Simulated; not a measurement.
Runs of the program on CaSi2. Symmetry: R-3m, No. 166, trigonal system. The conventional cell has a = 3.838 Å, b = 3.838 Å, c = 15.836 Å, α = 90.00°, β = 90.00°, γ = 120.00°. Ca (site symmetry -3m) is surrounded by 8 Si at 3.10 to 3.12 Å. Around Si (site symmetry 3m) lie 3 Si at 2.41 Å. The cell is a database's computed one.

```tsv
task	level	cell	points for each segment of the path	gap on the mesh (eV)	pressure (GPa)	relaxed volume (Å³/atom)	largest force (eV/Å)
relaxation of cell and atoms	PBEsol	relaxed	-	-	0.0	(a)	-
band structure	PBEsol	as given	14	none	-1.5	-	(b)
band structure	revPBE	as given	14	none	1.6	-	0.11
relaxation of cell and atoms	LDA	relaxed	-	-	0.0	21.28	-
relaxation of cell and atoms	RPBE	relaxed	-	-	0.0	23.14	-
band structure	RPBE	as given	14	none	2.0	-	0.11
band structure	LDA	as given	14	none	-3.3	-	0.05
```

Alike in all rows: potentials or basis built-in PAW; no spin polarisation; k mesh 8 × 8 × 8; cutoff (eV) 420; smearing fermi-dirac 0.05 eV.

Problem. Estimate the missing entries.

Solution. (a) 21.89; (b) 0.07.

Caveats: the PAW data sets come from PBE, with cores solved anew for the run's functional, which leaves a small shift of forces and pressure; the plane-wave basis is chosen anew once the cell has moved, so the energies of steps on either side of that aren't comparable (some runs).

A gap of «none» marks a metal or a gap under the smearing width.

Runs at the PBE level aren't shown here.

Wall-clock times with 3 atoms in the input: LDA band structure, 2.2 s; PBEsol band structure, 2.2 s; revPBE band structure, 2.4 s; RPBE band structure, 2.7 s; PBEsol cell relaxation, 4.7 s; RPBE cell relaxation, 5 s; LDA cell relaxation, 6.6 s. They ran on 2 threads of Intel Xeon 6975P-C (Granite Rapids). The times give a sense of scale, and aren't a controlled comparison. The hosts were shared, so the times are rough. The program was a development build.
